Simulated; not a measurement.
Crystal: ScGa3.

```xyz
4
Lattice="4.0950 0.0000 0.0000 0.0000 4.0950 0.0000 0.0000 0.0000 4.0950" Properties=species:S:1:pos:R:3 pbc="T T T"
Ga    2.0475    2.0475    0.0000
Ga    2.0475    0.0000    2.0475
Ga    0.0000    2.0475    2.0475
Sc    0.0000    0.0000    0.0000
```

| Quantity | Value |
| --- | --- |
| Program | unnamed code |
| Task | relaxation of cell and atoms |
| Functional | r2SCAN |
| Dispersion | D3(BJ) |
| Potentials or basis | built-in PAW |
| Cutoff | 500 eV (not typed: the program's choice for these potentials) |
| k mesh | 7 × 7 × 7 |
| Occupations | fermi-dirac, width 0.05 eV |
| Spin | no spin polarisation |

At the start: volume 17.17 Å³/atom.

Q: Where does the relaxation end?

A: It ends after 5 steps and the volume is 16.49 Å³/atom (-3.9 %); space group Pm-3m (No. 221, to 0.05 Å).

The path:
| step | energy change (eV) | largest force (eV/Å) | volume (Å³) |
| --- | --- | --- | --- |
| 1 | 0.0000 | 0.0000 | 68.67 |
| 2 | -0.0218 | 0.0000 | 64.62 |
| 3 | -0.0285 | 0.0000 | 66.09 |
| 4 | -0.0287 | 0.0000 | 65.97 |
| 5 | -0.0273 | 0.0000 | 65.97 |

Final structure:
```
Ga Sc
1.0
     4.04054    0.00000    0.00000
     0.00000    4.04054    0.00000
     0.00000    0.00000    4.04054
Ga Sc
3 1
Cartesian
  2.0203 2.0203 0.0000
  2.0203 0.0000 2.0203
  0.0000 2.0203 2.0203
  0.0000 0.0000 0.0000
```

Caveat: the plane-wave basis is chosen anew once the cell has moved, so the energies of steps on either side of that aren't comparable; pairwise dispersion overbinds metals, which lowers pressure and volume; the PAW data sets come from PBE, with cores solved anew for the run's functional, which leaves a small shift of forces and pressure; the dispersion damping was fitted for another functional or another form of the correction.

Time and hardware: the r2SCAN+D3(BJ) cell relaxation behind this (4 atoms in its input) took 10 s (wall time) on 2 threads of Intel Xeon Platinum 8488C (Sapphire Rapids), with a peak memory of 0.57 GiB. The command was `dft run input.yaml --threads 2 --pin off --max-ram 5632MiB --backend cpu --events-out ev --progress --plain --runs-dir out`. The host was shared, and the program was a development build.
